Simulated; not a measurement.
Input and command of a plane-wave DFT calculation:

```yaml
crystal:
  lattice:
    - [-4.8275562052, -8.3615726238, 0.0]
    - [9.6551124103, 0.0, 0.0]
    - [0.0, 0.0, 10.4863367579]
  atoms:
    - { symbol: Ga, position: [0.5619149311, 0.1076687963, 0.2468454103], spin: 0.2 }
    - { symbol: Ga, position: [0.5555555556, 0.1111111111, 0.7495674295] }
    - { symbol: Ga, position: [0.5555555556, 0.4444444444, 0.2495674295] }
    - { symbol: Ga, position: [0.5555555556, 0.4444444444, 0.7495674295] }
    - { symbol: Ga, position: [0.2222222222, 0.1111111111, 0.2495674295] }
    - { symbol: Ga, position: [0.2222222222, 0.1111111111, 0.7495674295] }
    - { symbol: Ga, position: [0.5555555556, 0.7777777778, 0.2495674295] }
    - { symbol: Ga, position: [0.5555555556, 0.7777777778, 0.7495674295] }
    - { symbol: Ga, position: [0.2222222222, 0.4444444444, 0.2495674295] }
    - { symbol: Ga, position: [0.2222222222, 0.4444444444, 0.7495674295] }
    - { symbol: Ga, position: [0.8888888889, 0.1111111111, 0.2495674295] }
    - { symbol: Ga, position: [0.8888888889, 0.1111111111, 0.7495674295] }
    - { symbol: Ga, position: [0.2222222222, 0.7777777778, 0.2495674295] }
    - { symbol: Ga, position: [0.2222222222, 0.7777777778, 0.7495674295] }
    - { symbol: Ga, position: [0.8888888889, 0.4444444444, 0.2495674295] }
    - { symbol: Ga, position: [0.8888888889, 0.4444444444, 0.7495674295] }
    - { symbol: Ga, position: [0.8888888889, 0.7777777778, 0.2495674295] }
    - { symbol: Ga, position: [0.8888888889, 0.7777777778, 0.7495674295] }
    - { symbol: Ga, position: [0.4464972138, 0.9007869527, 0.496794878], spin: 0.2 }
    - { symbol: Ga, position: [0.4444444444, 0.8888888889, 0.9995674295] }
    - { symbol: Ga, position: [0.4445038923, 0.2057633641, 0.4977385847], spin: 0.2 }
    - { symbol: Ga, position: [0.4444444444, 0.2222222222, 0.9995674295] }
    - { symbol: Ga, position: [0.1111111111, 0.8888888889, 0.4995674295] }
    - { symbol: Ga, position: [0.1111111111, 0.8888888889, 0.9995674295] }
    - { symbol: Ga, position: [0.4444444444, 0.5555555556, 0.4995674295] }
    - { symbol: Ga, position: [0.4444444444, 0.5555555556, 0.9995674295] }
    - { symbol: Ga, position: [0.1111111111, 0.2222222222, 0.4995674295] }
    - { symbol: Ga, position: [0.1111111111, 0.2222222222, 0.9995674295] }
    - { symbol: Ga, position: [0.7777777778, 0.8888888889, 0.4995674295] }
    - { symbol: Ga, position: [0.7777777778, 0.8888888889, 0.9995674295] }
    - { symbol: Ga, position: [0.1111111111, 0.5555555556, 0.4995674295] }
    - { symbol: Ga, position: [0.1111111111, 0.5555555556, 0.9995674295] }
    - { symbol: Ga, position: [0.775514548, 0.2177558184, 0.5019765685], spin: 0.2 }
    - { symbol: Ga, position: [0.7777777778, 0.2222222222, 0.9995674295] }
    - { symbol: Ga, position: [0.7777777778, 0.5555555556, 0.4995674295] }
    - { symbol: Ga, position: [0.7777777778, 0.5555555556, 0.9995674295] }
    - { symbol: Te, position: [0.551528618, 0.1133835519, 0.4304625729], spin: 0.2 }
    - { symbol: "N", position: [0.5555555556, 0.1111111111, 0.9379325705] }
    - { symbol: "N", position: [0.5555555556, 0.4444444444, 0.4379325705] }
    - { symbol: "N", position: [0.5555555556, 0.4444444444, 0.9379325705] }
    - { symbol: "N", position: [0.2222222222, 0.1111111111, 0.4379325705] }
    - { symbol: "N", position: [0.2222222222, 0.1111111111, 0.9379325705] }
    - { symbol: "N", position: [0.5555555556, 0.7777777778, 0.4379325705] }
    - { symbol: "N", position: [0.5555555556, 0.7777777778, 0.9379325705] }
    - { symbol: "N", position: [0.2222222222, 0.4444444444, 0.4379325705] }
    - { symbol: "N", position: [0.2222222222, 0.4444444444, 0.9379325705] }
    - { symbol: "N", position: [0.8888888889, 0.1111111111, 0.4379325705] }
    - { symbol: "N", position: [0.8888888889, 0.1111111111, 0.9379325705] }
    - { symbol: "N", position: [0.2222222222, 0.7777777778, 0.4379325705] }
    - { symbol: "N", position: [0.2222222222, 0.7777777778, 0.9379325705] }
    - { symbol: "N", position: [0.8888888889, 0.4444444444, 0.4379325705] }
    - { symbol: "N", position: [0.8888888889, 0.4444444444, 0.9379325705] }
    - { symbol: "N", position: [0.8888888889, 0.7777777778, 0.4379325705] }
    - { symbol: "N", position: [0.8888888889, 0.7777777778, 0.9379325705] }
    - { symbol: "N", position: [0.4444444444, 0.8888888889, 0.1879325705] }
    - { symbol: "N", position: [0.4444444444, 0.8888888889, 0.6879325705] }
    - { symbol: "N", position: [0.4444444444, 0.2222222222, 0.1879325705] }
    - { symbol: "N", position: [0.4444444444, 0.2222222222, 0.6879325705] }
    - { symbol: "N", position: [0.1111111111, 0.8888888889, 0.1879325705] }
    - { symbol: "N", position: [0.1111111111, 0.8888888889, 0.6879325705] }
    - { symbol: "N", position: [0.4444444444, 0.5555555556, 0.1879325705] }
    - { symbol: "N", position: [0.4444444444, 0.5555555556, 0.6879325705] }
    - { symbol: "N", position: [0.1111111111, 0.2222222222, 0.1879325705] }
    - { symbol: "N", position: [0.1111111111, 0.2222222222, 0.6879325705] }
    - { symbol: "N", position: [0.7777777778, 0.8888888889, 0.1879325705] }
    - { symbol: "N", position: [0.7777777778, 0.8888888889, 0.6879325705] }
    - { symbol: "N", position: [0.1111111111, 0.5555555556, 0.1879325705] }
    - { symbol: "N", position: [0.1111111111, 0.5555555556, 0.6879325705] }
    - { symbol: "N", position: [0.7777777778, 0.2222222222, 0.1879325705] }
    - { symbol: "N", position: [0.7777777778, 0.2222222222, 0.6879325705] }
    - { symbol: "N", position: [0.7777777778, 0.5555555556, 0.1879325705] }
    - { symbol: "N", position: [0.7777777778, 0.5555555556, 0.6879325705] }
  host:
    lattice:
      - [3.2183708034, 0.0, 0.0]
      - [-1.6091854017, 2.7871908746, 0.0]
      - [0.0, 0.0, 5.243168379]
    atoms:
      - { symbol: Ga, position: [0.6666666667, 0.3333333333, 0.4991348589] }
      - { symbol: Ga, position: [0.3333333333, 0.6666666667, 0.9991348589] }
      - { symbol: "N", position: [0.6666666667, 0.3333333333, 0.8758651411] }
      - { symbol: "N", position: [0.3333333333, 0.6666666667, 0.3758651411] }
basis:
  ecutwfc: 420
  xc_grid: 2
kpoints:
  mp_grid: { grid: [2, 2, 2], shift: [0.0, 0.0, 0.0] }
hamiltonian:
  xc: pbe
scf:
  occupations: { method: gaussian, width: 0.01 }
output:
  forces: true
  stress: false
  eigenvalues: true
  populations: true
  charged_corrections:
    defect_position: [0.55555556, 0.11111111, 0.43793257]
    epsilon: [[10.4937, 0.0, 0.0], [0.0, 10.4937, 0.0], [0.0, 0.0, 11.6911]]
  write_density: true
  write_potential: true
  elf: true
  volumetric_format: npy
magnetization:
  spin_polarized: true
relax:
  adjacent_minimum: "off"
  f_tol: 0.025
  max_steps: 45
```

```bash
dft run input.yaml --threads 8 --pin off --max-ram 20480MiB --backend cpu --events-out ev --progress --plain --runs-dir out
```

Processor: Intel(R) Xeon(R) Processor @ 2.50GHz (Skylake/Cascade Lake), 8 threads, on a host shared with other jobs.

Question: Estimate time, memory and problem size.

Answer: About 18 min on 8 threads of Intel(R) Xeon(R) Processor @ 2.50GHz (Skylake/Cascade Lake), with other jobs on the host, peak memory 13 GiB. It solves 402 bands at 8 k points (the mesh reduced by the symmetry that the task leaves, which can be less than the crystal's) with about 16529 plane waves, in 57 SCF iterations over 7 ionic steps.
